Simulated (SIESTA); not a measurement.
Runs of SIESTA 5.4.2 on CrSBr. The structure is orthorhombic, space group Pmmn (No. 59). Conventional cell: a = 3.540 Å, b = 4.755 Å, c = 8.394 Å, α = 90.00°, β = 90.00°, γ = 90.00°. Around Br (site symmetry mm2) lie 2 Cr at 2.51 Å. Cr (site symmetry mm2) is surrounded by 4 S at 2.39 to 2.42 Å and 2 Br at 2.51 Å. S (site symmetry mm2) is surrounded by 4 Cr at 2.39 to 2.42 Å. The cell is a database's computed one.

```csv
level,potentials or basis,energy shift,gap on the mesh (eV),pressure (GPa),moment (μB),largest force (eV/Å)
BLYP,"PseudoDojo 0.4 standard (PBE files), DZP (energy shift 0.003 Ry; two zetas on semicore shells)",0.003 Ry,0.39,(b),6.00,0.44
LDA,"PseudoDojo 0.4 standard (LDA files), DZP (energy shift 0.002 Ry)",0.002 Ry,none,-5.1,6.00,0.37
PBEsol,"PseudoDojo 0.4 standard (PBEsol files), DZP (energy shift 0.003 Ry; two zetas on semicore shells)",0.003 Ry,0.21,-2.7,6.00,0.25
LDA,"PseudoDojo 0.4 standard (LDA files), DZP (energy shift 0.003 Ry; two zetas on semicore shells)",0.003 Ry,0.10,-5.1,6.00,(a)
```

Alike in all rows: task band structure; spin collinear, ferromagnetic start; cell as given; k mesh 8 × 6 × 3; smearing fermi-dirac 0.05 eV; grid cutoff 800 Ry.

Question: Estimate the missing entries.

Answer: (a) 0.40; (b) 4.0.

Caveats: the basis of atomic orbitals isn't converged, which shifts pressures, moduli and gaps; only a ferromagnetic start was run, and an antiferromagnetic order may lie lower in energy; the potentials were made for another functional, which shifts forces and pressure (some runs); semicore shells carry a single zeta, which can move pressures by several GPa and volumes by a few percent (some runs); semilocal functionals often make such compounds metallic where correlation or magnetic order opens a gap, which also shifts bond lengths (some runs).

A k mesh can miss the band edges, and the runs leave out spin-orbit coupling on Br.

A gap of «none» marks a metal or a gap under the smearing width.

Not every run made on this cell is shown here.

Wall times with 6 atoms in the input: BLYP band structure, 2 min; LDA band structure (2 runs), 3.9 to 6 min each; PBEsol band structure, 7.1 min. They ran on one thread of various AMD EPYC, Arm Neoverse and Intel Xeon processors. Launch command of the longest: `siesta CrSBr.fdf > CrSBr.out 2>&1`. The times give a sense of scale, and aren't a controlled comparison. The hosts were shared, so the times are rough.
